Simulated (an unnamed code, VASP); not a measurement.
ZrS: VASP beside the unnamed code

The input POSCAR:

```
ZrS
1.0
    0.0000000000      2.5226250000      2.5226250000
    2.5226250000      0.0000000000      2.5226250000
    2.5226250000      2.5226250000      0.0000000000
Zr S
1 1
Direct
    0.0000000000      0.0000000000      0.0000000000
    0.5000000000      0.5000000000      0.5000000000
```

INCAR.step1

```
PREC = Accurate ; ENCUT = 520
ISMEAR = 0 ; SIGMA = 0.1
LREAL = F ; LASPH = T
NELM = 100 ; NBANDS = 16
GGA = PE ; ALGO = Normal
EDIFF = 1E-4 ; LWAVE = T
LCHARG = F
```

File INCAR.step2:

```
PREC = Accurate ; ENCUT = 520
EDIFF = 1E-7 ; ISMEAR = 0
SIGMA = 0.1 ; LREAL = F
LASPH = T ; NELM = 100
ALGO = Normal ; ISIF = 2
LWAVE = F ; LCHARG = T
METAGGA = R2SCAN ; LMIXTAU = T
LELF = T ; LVHAR = T
NBANDS = 16 ; ISTART = 1
```

The input KPOINTS:

```
Automatic mesh
0
Gamma
  14 14 14
```

Input for the unnamed code:

```yaml
crystal:
  lattice:
    - [0.0, 2.522625, 2.522625]
    - [2.522625, 0.0, 2.522625]
    - [2.522625, 2.522625, 0.0]
  atoms:
    - { symbol: Zr, position: [0.0, 0.0, 0.0] }
    - { symbol: S, position: [0.5, 0.5, 0.5] }
basis:
  ecutwfc: 500
kpoints:
  mp_grid: { grid: [14, 14, 14] }
hamiltonian:
  xc: r2scan
scf:
  occupations: { method: gaussian, width: 0.1 }
output:
  forces: true
  stress: true
  eigenvalues: true
```

Alike in both runs: task single point; functional r2SCAN; k mesh 14 × 14 × 14; occupations gaussian, width 0.1 eV; no spin polarisation.

|  | VASP | unnamed code |
| --- | --- | --- |
| version | VASP 6.6.1 | unnamed code |
| potentials or method | VASP PAW PBE potentials, release 64 (Zr_sv, S) | scalar-relativistic, plane waves, PAW |
| plane-wave cutoff (eV) | 520 | 500 |
| valence electrons in the cell | 18 | 18 |

|  | VASP | unnamed code | unnamed code less VASP |
| --- | --- | --- | --- |
| gap on the k mesh at the Fermi level (eV) | none | none | - |
| pressure (GPa) | 18.5 | 18.5 | +0.01 |

A gap of «none» marks a metal or a gap that the smearing closes.

Caveats: so large a pressure means that the cell lies far from this level's equilibrium, or that cutoff or potentials fall short (VASP); the potentials were made for another functional, which shifts forces and pressure (VASP).
